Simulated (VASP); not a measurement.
Here is a VASP 6.6.1 calculation.

POSCAR

```
TiSi
1.0
    3.7989490000      0.0000000000      0.0000000000
    0.0000000000      1.8066970000      2.1394810000
    0.0000000000     -1.8066970000      2.1394810000
Ti Si
1 1
Direct
    0.0000000000      0.0448360000      0.0448360000
    0.5000000000      0.5566640000      0.5566640000
```

INCAR.step1

```
SYSTEM = TiSi
PREC = Accurate
ENCUT = 520
EDIFF = 1E-7
ISMEAR = -1
SIGMA = 0.05
LREAL = .FALSE.
LASPH = .TRUE.
NELM = 80
ALGO = Normal
ISIF = 2
LWAVE = .FALSE.
LCHARG = .TRUE.
LMAXMIX = 4
GGA = PE
NBANDS = 15
```

Contents of KPOINTS.step1:

```
Automatic mesh
0
G
  7 10 10
  0 0 0
```

INCAR.step2

```
SYSTEM = TiSi
PREC = Accurate
ENCUT = 520
EDIFF = 1E-7
ISMEAR = 0
SIGMA = 0.05
LREAL = .FALSE.
LASPH = .TRUE.
NELM = 80
ALGO = Normal
ISIF = 2
LWAVE = .FALSE.
LCHARG = .FALSE.
LMAXMIX = 4
GGA = PE
NBANDS = 15
ICHARG = 11
```

KPOINTS.step2

```
path GXSRAZGYX1A1TY,ZT
20
line-mode
reciprocal
 0.0000000000  0.0000000000  0.0000000000  G
 0.0000000000  0.4282763720 -0.4282763720  X

 0.0000000000  0.4282763720 -0.4282763720  X
 0.0000000000  0.0000000000 -0.5000000000  S

 0.0000000000  0.0000000000 -0.5000000000  S
-0.5000000000  0.0000000000 -0.5000000000  R

-0.5000000000  0.0000000000 -0.5000000000  R
-0.5000000000  0.4282763720 -0.4282763720  A

-0.5000000000  0.4282763720 -0.4282763720  A
-0.5000000000  0.0000000000  0.0000000000  Z

-0.5000000000  0.0000000000  0.0000000000  Z
 0.0000000000  0.0000000000  0.0000000000  G

 0.0000000000  0.0000000000  0.0000000000  G
 0.0000000000 -0.5000000000 -0.5000000000  Y

 0.0000000000 -0.5000000000 -0.5000000000  Y
 0.0000000000 -0.4282763720 -0.5717236280  X1

 0.0000000000 -0.4282763720 -0.5717236280  X1
-0.5000000000 -0.4282763720 -0.5717236280  A1

-0.5000000000 -0.4282763720 -0.5717236280  A1
-0.5000000000 -0.5000000000 -0.5000000000  T

-0.5000000000 -0.5000000000 -0.5000000000  T
 0.0000000000 -0.5000000000 -0.5000000000  Y

-0.5000000000  0.0000000000  0.0000000000  Z
-0.5000000000 -0.5000000000 -0.5000000000  T
```

Potentials or basis: VASP PAW PBE potentials, release 64 (Ti_sv, Si).

Run with:

```bash
$ cat potpaw_PBE.64/Ti_sv/POTCAR potpaw_PBE.64/Si/POTCAR > POTCAR
$ cp INCAR.step1 INCAR
$ cp KPOINTS.step1 KPOINTS
$ mpirun -np 1 vasp_std > vasp.out
$ cp INCAR.step2 INCAR
$ cp KPOINTS.step2 KPOINTS
$ mpirun -np 1 vasp_std > vasp.out
```

(1) Predict the band gap along the path.

## Answers

(1) none (metal or under the smearing width).

Time and hardware: the PBE band structure behind this (2 atoms in its input) needed 63 s on one MPI rank of Intel Xeon Platinum 8375C (Ice Lake). The host was shared, so the time is rough.
